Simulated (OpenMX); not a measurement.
PbO (Litharge):

```
CELL_PARAMETERS angstrom
3.99000 0.00000 0.00000
0.00000 3.99000 0.00000
0.00000 0.00000 5.01000
ATOMIC_POSITIONS crystal
Pb 0.50000 0.00000 0.76000
Pb 0.00000 0.50000 0.24000
O 0.50000 0.50000 0.00000
O 0.00000 0.00000 0.00000
```

Program: OpenMX 3.8.5. Alike in all runs: no spin polarisation; cell as given; k mesh 7 × 7 × 7; smearing fermi-dirac 0.05 eV.

Q: Order these runs on this cell by their pressure, lowest first.
A. level PBE; potentials or basis OpenMX 2013 PBE set, Pb8.0-s3p2d2, O6.0-s2p2, grid cutoff 500 Ry
B. level LDA; potentials or basis OpenMX 2013 LDA set, Pb8.0-s3p2d2f1, O6.0-s2p2d1, grid cutoff 500 Ry
C. level PBE; potentials or basis OpenMX 2013 PBE set, Pb8.0-s3p2d2f1, O6.0-s2p2d1, grid cutoff 500 Ry

A: B (-2.1 GPa), C (4.2 GPa), A (7.3 GPa).

Caveats: the basis of atomic orbitals isn't converged, which shifts pressures, moduli and gaps.

Not every run made on this cell is shown here.

Time and hardware: 3 timed runs behind this (inputs of 4 atoms) took 3.7 to 4.9 min of wall time each, on one thread of various Arm Neoverse and Intel Xeon processors. The hosts were shared with other jobs.
